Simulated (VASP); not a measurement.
# GaAs (Imm2) in VASP: notebook

One crystal, GaAs, is run at these levels: r2SCAN; tasks: single point.

Everything below comes from runs of VASP 6.6.1. Logs are shortened: lines on timing, memory, paths and dates and some standing lists are left out, and cuts for length are marked.

## Step 1: The crystal as given

The structure is orthorhombic, space group Imm2 (No. 44). Conventional cell: a = 4.956 Å, b = 5.263 Å, c = 2.970 Å, α = 90.00°, β = 90.00°, γ = 90.00°. As (site symmetry mm2) is surrounded by 4 Ga at 2.67 to 2.69 Å and 2 As at 2.97 Å. Around Ga (site symmetry mm2) lie 4 As at 2.67 to 2.69 Å and 2 Ga at 2.97 Å.

Measurements of this composition are mostly on another form, of space group No. 216.

## Step 2: Single point, r2SCAN

Contents of INCAR:

```
ADDGRID  = F            
ALGO     = Normal         # electronic algorithm
EDIFF    = 1E-6           # SCF threshold, eV
ENCUT    = 400            # plane-wave cutoff, eV
ISIF     = 2              # what is computed and relaxed
ISMEAR   = 0              # smearing method
LASPH    = T              # aspherical terms in the spheres
LCHARG   = F              # write CHGCAR
LMIXTAU  = T            
LREAL    = F              # projectors in reciprocal space
LWAVE    = F              # write WAVECAR
METAGGA  = R2SCAN         # meta-GGA
NBANDS   = 16             # bands
NELM     = 100            # most SCF steps
PREC     = Accurate       # precision mode
SIGMA    = 0.1            # smearing width, eV
```

Contents of KPOINTS:

```
k-points
0
Gamma
  5 5 5
```

Contents of POSCAR:

```
GaAs
1.0
   -2.4780500000      2.6317040000      1.4848330000
    2.4780500000     -2.6317040000      1.4848330000
    2.4780500000      2.6317040000     -1.4848330000
As Ga
1 1
Direct
    0.9524160000      0.9524160000      0.0000000000
    0.6020630000      0.1020630000      0.5000000000
```

Potentials or basis: VASP PAW PBE potentials, release 64 (As, Ga_d).

Run with:

```sh
$ cat potpaw_PBE.64/As/POTCAR potpaw_PBE.64/Ga_d/POTCAR > POTCAR
$ mpirun -np 1 vasp_std > vasp.out
```

OUTCAR:

```text
EDIFF = 1E-6
   ENCUT = 400
   ISIF = 2
   ISMEAR = 0
   LASPH = T
   LREAL = F
   METAGGA = R2SCAN
   NELM = 100
   PREC = Accurate

 Found     27 irreducible k-points:

 Following reciprocal coordinates:
            Coordinates               Weight
  0.000000  0.000000  0.000000      1.000000
  0.200000  0.000000  0.000000      4.000000
  0.400000  0.000000  0.000000      4.000000
 -0.000000  0.200000  0.000000      4.000000
  0.200000  0.200000  0.000000      8.000000
  0.400000  0.200000  0.000000      8.000000
   k-points           NKPTS =     27   k-points in BZ     NKDIM =     27   number of bands    NBANDS=     16
   number of dos      NEDOS =    301   number of ions     NIONS =      2
   total plane-waves  NPLWV =  21952
   dimension x,y,z NGX =    28 NGY =   28 NGZ =   28
   dimension x,y,z NGXF=    56 NGYF=   56 NGZF=   56
   ions per type =               1   1
   NGX,Y,Z   is equivalent  to a cutoff of  11.91, 11.91, 11.91 a.u.
   NGXF,Y,Z  is equivalent  to a cutoff of  23.82, 23.82, 23.82 a.u.
 SYSTEM =  unknown system
   PREC   = accura    normal or accurate (medium, high low for compatibility)
   ISTART =      0    job   : 0-new  1-cont  2-samecut
   ICHARG =      2    charge: 1-file 2-atom 10-const
   ISPIN  =      1    spin polarized calculation?
   LNONCOLLINEAR =      F non collinear calculations
   LSORBIT =      F    spin-orbit coupling
   LASPH  =      T    aspherical Exc in radial PAW
   ENCUT  =  400.0 eV  29.40 Ry    5.42 a.u.   6.37  6.37  6.37*2*pi/ulx,y,z
   NELM   =    100;   NELMIN=  2; NELMDL= -5     # of ELM steps
   EDIFF  = 0.1E-05   stopping-criterion for ELM
   LREAL  =      F    real-space projection
   EDIFFG = 0.1E-04   stopping-criterion for IOM
   NSW    =      0    number of steps for IOM
   IBRION =     -1    ionic relax: 0-MD 1-quasi-New 2-CG
   NFREE  =      0    steps in history (QN), initial steepest desc. (CG)
   ISIF   =      2    stress and relaxation
   ISYM   =      2    0-nonsym 1-usesym 2-fastsym
   POTIM  = 0.5000    time-step for ionic-motion
   TEBEG  =    0.0;   TEEND  =   0.0 temperature during run
   PSTRESS=    0.0 pullay stress
   NELECT =      18.0000    total number of electrons
   NUPDOWN=      -1.0000    fix difference up-down
   EMIN   =  10.00;   EMAX   =-10.00  energy-range for DOS
   EFERMI =   0.00;   METHOD = LEGACY
   ISMEAR =     0;   SIGMA  =   0.10  broadening in eV -4-tet -1-fermi 0-gaus
   EFERMI_NEDOS =   21; number of points for ismear=-14 and -15
   IALGO  =     38    algorithm
   IMIX   =      4    mixing-type and parameters
     AMIX     =   0.40;   BMIX     =  1.00
     AMIX_MAG =   1.60;   BMIX_MAG =  1.00
  volume/ion in A,a.u.               =      19.37       130.69
  Fermi-wavevector in a.u.,A,eV,Ry     =   1.268053  2.396273 21.877605  1.607959
  Thomas-Fermi vector in A             =   2.401168
   LORBIT       =      0    0 simple, 1 ext, 2 COOP (PROOUT), +10 PAW based schemes
   METAGGA = R2SCAN    functional components
   LHFCALC =     F    Hartree Fock is set to
   AEXX    =    0.0000 exact exchange contribution
   IVDW    =     0    specifies the selected vdW correction
   LEPSILON=     F    determine dielectric tensor
   LRPA    =     F    only Hartree local field effects (RPA)
 non-spin polarized calculation
 Gauss-broadening in eV      SIGMA  =   0.10
  energy-cutoff  :      400.00
  volume of cell :       38.73
 maximum number of plane-waves:       720
 NGX is ok and might be reduce to    28
   NGX = 13   NGY = 13   NGZ = 13

 number of electron      18.0000001 magnetization

 Free energy of the ion-electron system (eV)
  ---------------------------------------------------
  ext. energy  EPLUGINS =         0.00000000
  ---------------------------------------------------
  free energy    TOTEN  =       -25.90734167 eV

  energy without entropy =      -25.89748057  energy(sigma->0) =      -25.90241112

 E-fermi :   5.4871     XC(G=0): -11.4483

 val. band max:        5.4627810265   @ k =  -0.2000   0.4000  -0.0000
 cond. band min:       5.5071690808   @ k =  -0.2000   0.2000   0.0000
 fundamental gap:      0.0443880543
 Fermi energy:         5.4871270692

 k-point     1 :       0.0000    0.0000    0.0000
  band No.  band energies     occupation
      1     -10.1383      2.00000
      2      -9.9738      2.00000
      3      -9.9731      2.00000
      4      -9.9416      2.00000
      5      -9.9209      2.00000
      6      -8.5320      2.00000
[... 8 lines left out ...]
     15      16.5980      0.00000
     16      17.8078      0.00000

 k-point     2 :       0.2000    0.0000    0.0000
  band No.  band energies     occupation
      1     -10.0580      2.00000
      2      -9.9838      2.00000
      3      -9.9836      2.00000
      4      -9.9551      2.00000
      5      -9.9531      2.00000
      6      -7.6951      2.00000
[... 8 lines left out ...]
     15      15.0093      0.00000
     16      18.8908      0.00000

 k-point     3 :       0.4000    0.0000    0.0000
  band No.  band energies     occupation
      1     -10.0474      2.00000
      2     -10.0244      2.00000
      3      -9.9914      2.00000
      4      -9.9300      2.00000
      5      -9.9148      2.00000
      6      -5.4983      2.00000
[... 8 lines left out ...]
     15      15.9014      0.00000
     16      19.8085      0.00000

 k-point     4 :      -0.0000    0.2000    0.0000
  band No.  band energies     occupation
      1     -10.0627      2.00000
      2      -9.9906      2.00000
      3      -9.9728      2.00000
      4      -9.9652      2.00000
      5      -9.9467      2.00000
      6      -7.6619      2.00000
[... 8 lines left out ...]
     15      15.9242      0.00000
     16      16.1098      0.00000

 k-point     5 :       0.2000    0.2000    0.0000
  band No.  band energies     occupation
      1     -10.0593      2.00000
      2     -10.0116      2.00000
      3      -9.9895      2.00000
      4      -9.9362      2.00000
      5      -9.9188      2.00000
      6      -5.7244      2.00000
[... 8 lines left out ...]
     15      15.4784      0.00000
     16      17.5082      0.00000

 k-point     6 :       0.4000    0.2000    0.0000
  band No.  band energies     occupation
      1     -10.0577      2.00000
      2     -10.0198      2.00000
      3      -9.9974      2.00000
      4      -9.9270      2.00000
      5      -9.9122      2.00000
      6      -4.8981      2.00000
[... 8 lines left out ...]
     15      16.7995      0.00000
     16      18.6638      0.00000

 [... further k-points ...]
[... 5 lines left out ...]
  --------------------------------------------------------------------------------------
  -------------------------------------------------------------------------------------
  Total       -1.2288911     -1.3516304      0.4134359      0.0000000      0.0000000      0.0000000
  in kB      -50.8322430    -55.9092706     17.1014927      0.0000000      0.0000000      0.0000000
  external PRESSURE =     -29.8800069 kB  Pullay stress =       0.0000000 kB

 VOLUME and BASIS-vectors are now :
 -----------------------------------------------------------------------------
  energy-cutoff  :      400.00
  volume of cell :       38.73
      direct lattice vectors                 reciprocal lattice vectors
    -2.478050000  2.631704000  1.484833000     0.000000000  0.189990972  0.336738206
     2.478050000 -2.631704000  1.484833000     0.201771554  0.000000000  0.336738206
     2.478050000  2.631704000 -1.484833000     0.201771554  0.189990972  0.000000000

 POSITION                                       TOTAL-FORCE (eV/Angst)
 -----------------------------------------------------------------------------------
      0.00000      0.00000      2.82836        -0.000000      0.000000     -0.036380
      0.00000      2.63170      0.30309         0.000000     -0.000000      0.036380
 -----------------------------------------------------------------------------------
    total drift:                               -0.000030     -0.000009     -0.003672

  FREE ENERGIE OF THE ION-ELECTRON SYSTEM (eV)
  ---------------------------------------------------
  free  energy   TOTEN  =       -25.9073416667 eV

  energy  without entropy=      -25.8974805732  energy(sigma->0) =      -25.90241112
```

Wall time 37 s (1 thread of Intel Xeon 6975P-C (Granite Rapids), shared host); peak memory 0.16 GiB.

The run converged, but some of its settings lie outside the range that counts as converged, so its numbers aren't taken as properties of the crystal.

Results:

```
Free energy            : -25.9073 eV
Pressure               : -3.0 GPa
Largest force          : 0.036 eV/Å
Band gap on the k mesh : none (metal or under the smearing width)
```

Caveat: the k mesh is coarse (spacing up to 0.49 Å⁻¹), so the values aren't converged; the PAW data sets were made with another functional, which shifts forces and pressure a little.

## Step 3: Single point, r2SCAN

INCAR is that of step 2.

KPOINTS is that of step 2.

Contents of POSCAR:

```
GaAs
1.0
   -2.4780500000      2.6317040000      1.4848330000
    2.4780500000     -2.6317040000      1.4848330000
    2.4780500000      2.6317040000     -1.4848330000
As Ga
1 1
Direct
    0.9352960000      0.9226170000     -0.0160280000
    0.5929210000      0.1123900000      0.5106690000
```

Potentials or basis: VASP PAW PBE potentials, release 64 (As, Ga_d).

Run with:

```sh
$ cat potpaw_PBE.64/As/POTCAR potpaw_PBE.64/Ga_d/POTCAR > POTCAR
$ mpirun -np 1 vasp_std > vasp.out
```

OUTCAR:

```text
EDIFF = 1E-6
   ENCUT = 400
   ISIF = 2
   ISMEAR = 0
   LASPH = T
   LREAL = F
   METAGGA = R2SCAN
   NELM = 100
   PREC = Accurate

 Found     63 irreducible k-points:

 Following reciprocal coordinates:
            Coordinates               Weight
  0.000000  0.000000  0.000000      1.000000
  0.200000  0.000000  0.000000      2.000000
  0.000000  0.200000 -0.200000      2.000000
  0.400000  0.000000  0.000000      2.000000
  0.000000  0.400000 -0.400000      2.000000
 -0.000000  0.200000  0.000000      2.000000
[... 175 lines left out ...]
      4      -9.9920      2.00000
      5      -9.9636      2.00000
      6      -7.6846      2.00000
[... 8 lines left out ...]
     15      16.0821      0.00000
     16      16.1175      0.00000

 [... further k-points ...]
[... 5 lines left out ...]
  --------------------------------------------------------------------------------------
  -------------------------------------------------------------------------------------
  Total       -0.8885435     -1.4494279      0.7203172     -0.0298215     -0.0054723      0.4193742
  in kB      -36.7539974    -59.9545963     29.7954292     -1.2335456     -0.2263580     17.3471276
  external PRESSURE =     -22.3043882 kB  Pullay stress =       0.0000000 kB

 VOLUME and BASIS-vectors are now :
 -----------------------------------------------------------------------------
  energy-cutoff  :      400.00
  volume of cell :       38.73
      direct lattice vectors                 reciprocal lattice vectors
    -2.478050000  2.631704000  1.484833000     0.000000000  0.189990972  0.336738206
     2.478050000 -2.631704000  1.484833000     0.201771554  0.000000000  0.336738206
     2.478050000  2.631704000 -1.484833000     0.201771554  0.189990972  0.000000000

 POSITION                                       TOTAL-FORCE (eV/Angst)
 -----------------------------------------------------------------------------------
      2.40691      2.62289      1.29766         0.300988     -0.034179      0.085486
      0.07468      2.60855      0.28901        -0.300988      0.034179     -0.085486
 -----------------------------------------------------------------------------------
    total drift:                                0.001203     -0.003459      0.000556

  FREE ENERGIE OF THE ION-ELECTRON SYSTEM (eV)
  ---------------------------------------------------
  free  energy   TOTEN  =       -25.8870237488 eV

  energy  without entropy=      -25.8770006512  energy(sigma->0) =      -25.88201220
```

stdout:

```text
POSCAR found type information on POSCAR AsGa
 POSCAR found :  2 types and       2 ions
 scaLAPACK will be used
 -----------------------------------------------------------------------------
|                                                                             |
|                                                                             |
|     You enforced a specific xc type in the INCAR file but a different       |
|     I HOPE YOU KNOW WHAT YOU ARE DOING!                                     |
|                                                                             |
 -----------------------------------------------------------------------------

 LDA part: xc-table for (None), standard interpolation
 POSCAR, INCAR and KPOINTS ok, starting setup
 FFT: planning ... GRIDC
 FFT: planning ... GRID_SOFT
 FFT: planning ... GRID
 WAVECAR not read
 entering main loop
```

It took 80 s on 1 thread of Intel Xeon 6975P-C (Granite Rapids), shared host; peak memory 0.17 GiB.

These settings aren't checked as converged: the numbers below hold their error.

Results:

```yaml
Free_energy: -25.8870 eV
Pressure: -2.2 GPa
Largest_force: 0.315 eV/Å
Band_gap_on_the_k_mesh: none (metal or under the smearing width)
```

Caveat: the k mesh is coarse (spacing up to 0.49 Å⁻¹), so the values aren't converged; the PAW data sets were made with another functional, which shifts forces and pressure a little.

## Step 4: Single point, r2SCAN

Changes to INCAR since step 3:

```diff
@@ -15,2 +15,2 @@
 PREC     = Accurate       # precision mode
-SIGMA    = 0.1            # smearing width, eV
+SIGMA    = 0.01           # smearing width, eV
```

KPOINTS is that of step 3.

Contents of POSCAR:

```
GaAs
1.0
   -2.4780500000      2.6317040000      1.4848330000
    2.4780500000     -2.6317040000      1.4848330000
    2.4780500000      2.6317040000     -1.4848330000
As Ga
1 1
Direct
    0.9524160000      0.9524160000      0.0000000000
    0.6020630000      0.1020630000      0.5000000000
```

Potentials or basis: VASP PAW PBE potentials, release 64 (As, Ga_d).

Run with:

```sh
$ cat potpaw_PBE.64/As/POTCAR potpaw_PBE.64/Ga_d/POTCAR > POTCAR
$ mpirun -np 1 vasp_std > vasp.out
```

OUTCAR:

```text
EDIFF = 1E-6
   ENCUT = 400
   ISIF = 2
   ISMEAR = 0
   LASPH = T
   LREAL = F
   METAGGA = R2SCAN
   NELM = 100
   PREC = Accurate

 Found     27 irreducible k-points:

 Following reciprocal coordinates:
            Coordinates               Weight
  0.000000  0.000000  0.000000      1.000000
  0.200000  0.000000  0.000000      4.000000
  0.400000  0.000000  0.000000      4.000000
 -0.000000  0.200000  0.000000      4.000000
  0.200000  0.200000  0.000000      8.000000
  0.400000  0.200000  0.000000      8.000000
[... 175 lines left out ...]
      4      -9.9536      2.00000
      5      -9.9459      2.00000
      6      -4.8794      2.00000
[... 8 lines left out ...]
     15      16.8017      0.00000
     16      18.6614      0.00000

 [... further k-points ...]
[... 5 lines left out ...]
  --------------------------------------------------------------------------------------
  -------------------------------------------------------------------------------------
  Total       -1.3947299     -1.5735733      0.8107366      0.0000000      0.0000000      0.0000000
  in kB      -57.6920531    -65.0897891     33.5355684      0.0000000      0.0000000      0.0000000
  external PRESSURE =     -29.7487579 kB  Pullay stress =       0.0000000 kB

 VOLUME and BASIS-vectors are now :
 -----------------------------------------------------------------------------
  energy-cutoff  :      400.00
  volume of cell :       38.73
      direct lattice vectors                 reciprocal lattice vectors
    -2.478050000  2.631704000  1.484833000     0.000000000  0.189990972  0.336738206
     2.478050000 -2.631704000  1.484833000     0.201771554  0.000000000  0.336738206
     2.478050000  2.631704000 -1.484833000     0.201771554  0.189990972  0.000000000

 POSITION                                       TOTAL-FORCE (eV/Angst)
 -----------------------------------------------------------------------------------
      0.00000      0.00000      2.82836         0.000000      0.000000     -0.023042
      0.00000      2.63170      0.30309        -0.000000     -0.000000      0.023042
 -----------------------------------------------------------------------------------
    total drift:                               -0.000030     -0.000009     -0.004311

  FREE ENERGIE OF THE ION-ELECTRON SYSTEM (eV)
  ---------------------------------------------------
  free  energy   TOTEN  =       -25.9012079389 eV

  energy  without entropy=      -25.9010150497  energy(sigma->0) =      -25.90111149
```

stdout:

```text
POSCAR found type information on POSCAR AsGa
 POSCAR found :  2 types and       2 ions
 scaLAPACK will be used
 -----------------------------------------------------------------------------
|                                                                             |
|                                                                             |
|     You enforced a specific xc type in the INCAR file but a different       |
|     I HOPE YOU KNOW WHAT YOU ARE DOING!                                     |
|                                                                             |
 -----------------------------------------------------------------------------

 LDA part: xc-table for (None), standard interpolation
 POSCAR, INCAR and KPOINTS ok, starting setup
 FFT: planning ... GRIDC
 FFT: planning ... GRID_SOFT
 FFT: planning ... GRID
 WAVECAR not read
 entering main loop
```

Run time: 41 s. Hardware: 1 thread of Intel Xeon 6975P-C (Granite Rapids), shared host; peak memory 0.17 GiB.

These settings aren't checked as converged: the numbers below hold their error.

What came out:

| Property | Result |
| --- | --- |
| Free energy | -25.9012 eV |
| Pressure | -3.0 GPa |
| Largest force | 0.023 eV/Å |
| Band gap on the k mesh | none (metal or under the smearing width) |

Caveat: the k mesh is coarse (spacing up to 0.49 Å⁻¹), so the values aren't converged; the PAW data sets were made with another functional, which shifts forces and pressure a little.

## Step 5: Single point, r2SCAN

INCAR is that of step 4.

KPOINTS is that of step 4.

Contents of POSCAR:

```
GaAs
1.0
   -2.4780500000      2.6317040000      1.4848330000
    2.4780500000     -2.6317040000      1.4848330000
    2.4780500000      2.6317040000     -1.4848330000
As Ga
1 1
Direct
    0.9352960000      0.9226170000     -0.0160280000
    0.5929210000      0.1123900000      0.5106690000
```

Run with:

```sh
$ cat potpaw_PBE.64/As/POTCAR potpaw_PBE.64/Ga_d/POTCAR > POTCAR
$ mpirun -np 1 vasp_std > vasp.out
```

Run time: 83 s. Hardware: 1 thread of Intel Xeon 6975P-C (Granite Rapids), shared host; peak memory 0.18 GiB.

These settings aren't checked as converged: the numbers below hold their error.

What came out:

| Quantity | Value |
| --- | --- |
| Free energy | -25.8811 eV |
| Pressure | -2.3 GPa |
| Largest force | 0.321 eV/Å |
| Band gap on the k mesh | none (metal or under the smearing width) |

Caveat: the k mesh is coarse (spacing up to 0.49 Å⁻¹), so the values aren't converged; the PAW data sets were made with another functional, which shifts forces and pressure a little.

## Step 6: For comparison

An earlier run on the cell as given: functional PBE; potentials or basis VASP PAW PBE potentials, release 64 (As, Ga_d); cutoff 520 eV; k mesh 10 × 10 × 10; occupations fermi-dirac, width 0.05 eV; no spin polarisation.

- Pressure: 0.0 GPa
- Largest force: 0.014 eV/Å
- Band gap on the k mesh: none (metal or under the smearing width)
